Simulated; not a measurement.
## Ac2O3: all-electron results

```xyz
5
Lattice="4.0800 0.0000 0.0000 -2.0400 3.5334 0.0000 0.0000 0.0000 6.3000" Properties=species:S:1:pos:R:3 pbc="T T T"
Ac    0.0000    2.3556    1.4805
Ac    2.0400    1.1778    4.8195
O     0.0000    0.0000    0.0000
O     0.0000    2.3556    3.9690
O     2.0400    1.1778    2.3310
```

Atoms are numbered in the order listed.

The cell comes from COD entry 2310018, which wasn't checked; take it as a given geometry. It is an old determination, and later ones may differ.

No spin–orbit coupling, which matters for the heavy atoms here.

The calculation used DFT, PBE, all-electron LAPW, scalar-relativistic.

Sampling and basis: a Γ-centred 6×6×4 k mesh, Fermi–Dirac smearing of 0.03 eV, basis error target 1 meV/atom, no spin polarisation.

```
Largest force         : 1.670 eV/Å on Ac1
Band gap              : 3.38 eV, indirect from K (0.333, 0.333, 0) to M (0.5, 0, 0)
Pressure at this cell : 2.7 kbar
Volume per atom       : 18.16 Å³
```

(1) Predict this quantity. Stress xx, yy, zz (compression positive).

(2) Give the computed value. Löwdin charges (with 0.07 e of the cell spilling out of the atomic basis, so their sizes and signs hang on that basis).

(3) Predict this quantity. Smallest direct gap on the path.

## Answers

(1) 0.58, 0.58, -0.35 GPa.

(2) Ac1 0.72, O3 -0.53, O4 -0.42 e.

(3) 3.79 eV.

Timing: the run behind this (5 atoms in its input) took 25 s of wall time on 2 threads (processor not recorded). The program was a development build.
